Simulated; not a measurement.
Vacancy hop by nudged elastic band: CdBiClO2

input.yaml:

```yaml
crystal:
  lattice:
    - [7.568721, 0.0, 0.0]
    - [0.0, 8.258582, 0.0]
    - [-1.208015, 0.0, 5.922211]
  atoms:
    - { symbol: O, position: [0.86542268, 0.12701756, 0.51345304] }
    - { symbol: O, position: [0.13718234, 0.37488368, 0.48626706] }
    - { symbol: O, position: [0.39912145, 0.12415568, 0.55699364] }
    - { symbol: O, position: [0.6024284, 0.37112302, 0.44787319] }
    - { symbol: Cl, position: [0.81988902, 0.37097257, 0.04012267] }
    - { symbol: Cl, position: [0.1765724, 0.12333396, 0.95997288] }
    - { symbol: Cd, position: [0.90934398, 0.37785577, 0.66516155] }
    - { symbol: Cd, position: [0.0883162, 0.12634315, 0.33893929] }
    - { symbol: Bi, position: [0.59789275, 0.12704308, 0.30803985] }
    - { symbol: Bi, position: [0.40418895, 0.37476625, 0.68756783] }
    - { symbol: O, position: [0.86730562, 0.62260765, 0.51116383] }
    - { symbol: O, position: [0.13612686, 0.87941061, 0.48223913] }
    - { symbol: O, position: [0.40171026, 0.62963421, 0.55757478] }
    - { symbol: O, position: [0.59524949, 0.87390121, 0.44706431] }
    - { symbol: Cl, position: [0.81487065, 0.8734338, 0.03990554] }
    - { symbol: Cd, position: [0.9113232, 0.87048995, 0.66759772] }
    - { symbol: Cd, position: [0.08741721, 0.62176688, 0.33535562] }
    - { symbol: Bi, position: [0.58845635, 0.62777714, 0.30470043] }
    - { symbol: Bi, position: [0.40135384, 0.8775423, 0.68440067] }
kpoints:
  mp_grid: { grid: [2, 2, 3] }
magnetization:
  spin_polarized: false
scf:
  occupations: { method: gaussian, width: 0.1 }
hamiltonian:
  pseudopotentials: { kind: paw }
  xc: pbe
basis:
  ecutwfc: 420
neb:
  images: 3
  relax_end_points: true
  climbing: true
  f_tol: 0.05
  max_iterations: 40
  order_check: false
  final_atoms:
    - { symbol: O, position: [0.86542268, 0.12701756, 0.51345304] }
    - { symbol: O, position: [0.13718234, 0.37488368, 0.48626706] }
    - { symbol: O, position: [0.39912145, 0.12415568, 0.55699364] }
    - { symbol: O, position: [0.6024284, 0.37112302, 0.44787319] }
    - { symbol: Cl, position: [1.18143623, 0.62579196, -0.0372158] }
    - { symbol: Cl, position: [0.1765724, 0.12333396, 0.95997288] }
    - { symbol: Cd, position: [0.90934398, 0.37785577, 0.66516155] }
    - { symbol: Cd, position: [0.0883162, 0.12634315, 0.33893929] }
    - { symbol: Bi, position: [0.59789275, 0.12704308, 0.30803985] }
    - { symbol: Bi, position: [0.40418895, 0.37476625, 0.68756783] }
    - { symbol: O, position: [0.86730562, 0.62260765, 0.51116383] }
    - { symbol: O, position: [0.13612686, 0.87941061, 0.48223913] }
    - { symbol: O, position: [0.40171026, 0.62963421, 0.55757478] }
    - { symbol: O, position: [0.59524949, 0.87390121, 0.44706431] }
    - { symbol: Cl, position: [0.81487065, 0.8734338, 0.03990554] }
    - { symbol: Cd, position: [0.9113232, 0.87048995, 0.66759772] }
    - { symbol: Cd, position: [0.08741721, 0.62176688, 0.33535562] }
    - { symbol: Bi, position: [0.58845635, 0.62777714, 0.30470043] }
    - { symbol: Bi, position: [0.40135384, 0.8775423, 0.68440067] }
```

Launch command:

```bash
dft run input.yaml --threads 4 --pin off --max-ram 8192MiB --backend cpu --events-out ev --progress --plain --runs-dir out
```

Origin of the cell: a database entry, scaled a little.

The cell is 1×2×1 cells of CdBiClO2 with one Cl taken out; atom 5 (Cl) hops into the empty site, 3.56 Å away before the end points are relaxed. All atoms were shaken by about 0.02 Å first.

Output (shortened):

```
Warning: neb: disabling space-group detection — the band's intermediate images generally break the endpoint symmetry, so no spatial operation reduces the k-mesh or symmetrises the density, ex […]
Pseudopotentials: kind: paw
Pseudopotential: O, paw, valence charge 6, recommended cutoff 420 eV (normal), O.paw
Pseudopotential: Cl, paw, valence charge 7, recommended cutoff 420 eV (normal), Cl.paw
Pseudopotential: Cd, paw, valence charge 20, recommended cutoff 420 eV (normal), Cd.paw
Pseudopotential: Bi, paw, valence charge 15, recommended cutoff 420 eV (normal), Bi.paw
Functional definition: PBE
  exchange = pbe_x(kappa = kappa, mu = beta*pi^2/3)
  correlation = pbe_c(beta = beta)
parallel-image band execution: 2 concurrent image workers
NEB image 0
Crystal: 19 atoms, lattice volume = 370.179 Å³
[… 12 lines left out …]
Initial density: superposition of atomic densities (neutral atoms: chi_scale 0, normalization atom), corrected by the library's trained network
Functional: x = pbe(κ = 0.804, μ = 0.219515), c = pbe(β = 0.066725)
SCF iter   1: F=—  HF=-90382.110211 eV  Δρ=3.54e-3  dr2=2.25e-1  defer=2
SCF iter   2: F=—  HF=-90382.080192 eV  Δρ=3.60e-3  dr2=9.39e-2  defer=91
SCF iter   3: F=—  HF=-90382.083143 eV  Δρ=3.49e-3  dr2=8.80e-2  defer=91
[… 7 lines left out …]
SCF iter  11: F=—  HF=-90382.068002 eV  Δρ=1.12e-5  dr2=6.78e-7  defer=64
SCF iter  12: F=—  HF=-90382.068002 eV  Δρ=4.55e-6  dr2=1.36e-7  defer=64
SCF iter  13: F=-90382.068002 eV  HF=-90382.068002 eV  Δρ=2.74e-6  dr2=5.27e-8
NEB iter   1: max|band force component| = 3.240e0 eV/Å  barrier→ = 1.5780 eV  barrier← = 1.5780 eV  Δτ_max = 0.2000 Å  (59 SCF iters)
NEB iter   2: max|band force component| = 9.696e-1 eV/Å  barrier→ = 0.7752 eV  barrier← = 0.7751 eV  Δτ_max = 0.1255 Å  (30 SCF iters)
NEB iter   3: max|band force component| = 3.899e-1 eV/Å  barrier→ = 0.6889 eV  barrier← = 0.6889 eV  CI = image 2  Δτ_max = 0.0506 Å  (28 SCF iters)
NEB iter   4: max|band force component| = 9.563e-2 eV/Å  barrier→ = 0.6657 eV  barrier← = 0.6657 eV  CI = image 2  Δτ_max = 0.0144 Å  (25 SCF iters)
NEB iter   5: max|band force component| = 3.370e-2 eV/Å  barrier→ = 0.6635 eV  barrier← = 0.6635 eV  CI = image 2  Δτ_max = 0.0000 Å  (22 SCF iters)
--- NEB band (5 images, 5 band iterations, 164 SCF iterations, 145 more in tests of the images' electronic states and relaxations of end points) ---
  forward barrier  = 0.663492 eV
  backward barrier = 0.663470 eV
  lagrangian_above_aufbau_ev (what the smearing adds, to first order; not taken off the barriers): saddle image -0.011792 eV, end points -0.015548 and -0.015630 eV
  climbing image's point = of an order that was not read
  energies are F+E_penalty+E_count in eV, relative to image 0
  image     s (Å)  Δ vs image 0  max|band force component| (eV/Å)
      0    0.0000      0.000000                                 —
      1    0.9251      0.299771                          3.370e-2
  *   2    1.8501      0.663492                          3.153e-2
      3    2.7753      0.299513                          3.360e-2
      4    3.7006      0.000022                                 —
```

The converged band:

```tsv
image	path over all atoms (Å)	ΔF (eV)	Cl x	y	z (Å)
0	0.00	0.000	6.11	3.15	0.21
1	0.93	0.300	6.76	3.72	0.18
2	1.85	0.663	7.56	4.13	0.00
3	2.78	0.300	8.36	4.54	-0.18
4	3.70	0.000	9.01	5.11	-0.21
```

Highest image (2), forces in eV/Å:

```xyz
19
Lattice="7.569 0.000 0.000 0.000 8.259 0.000 -1.208 0.000 5.922" Properties=species:S:1:pos:R:3:forces:R:3 pbc="T T T" image=2
O     5.826    1.026    2.927   -0.011   -0.018   -0.021
O     0.576    3.067    2.973   -0.006   -0.002   -0.001
O     2.470    1.027    3.290    0.017   -0.003    0.011
O     3.900    3.100    2.626    0.005    0.009   -0.023
Cl    7.563    4.129   -0.001    0.000    0.000   -0.001
Cl    0.274    0.906    5.700   -0.004    0.003    0.015
Cd    5.998    3.057    3.738   -0.004    0.029    0.009
Cd    0.349    1.023    2.038    0.007    0.005   -0.023
Bi    4.064    1.021    1.726    0.005   -0.007    0.031
Bi    2.292    3.084    4.194    0.005    0.002   -0.001
O     5.773    5.193    2.946    0.006    0.002    0.001
O     0.523    7.234    2.992    0.010    0.018    0.021
O     2.449    5.160    3.294   -0.005   -0.009    0.023
O     3.879    7.233    2.630   -0.016    0.003   -0.011
Cl    6.076    7.354    0.220    0.004   -0.003   -0.015
Cd    6.000    7.237    3.882   -0.007   -0.005    0.023
Cd    0.351    5.203    2.181    0.004   -0.029   -0.008
Bi    4.057    5.176    1.726   -0.005   -0.002    0.001
Bi    2.285    7.239    4.194   -0.004    0.007   -0.032
```

Barrier of this path: 0.66 eV forwards, 0.66 eV backwards, after 5 band iterations.

Caveats: no moments, though an odd count or open d shells may carry them; no spin-orbit coupling, though heavy elements are present; the k mesh is coarse if the cell is a metal; a small cell with a neutral vacancy and no spin, whose shape can make like sites unlike; the cell is held at a rescaled volume, and strain moves barriers; the hop was drawn among near neighbours and need not be the easiest path; few images and a loose tolerance, and neither the top nor the ends were tested for their order.

Time: 5.2 min on 4 threads of Arm Neoverse V2, with other jobs on the host, peak memory 2 GiB, from the program's own first density.
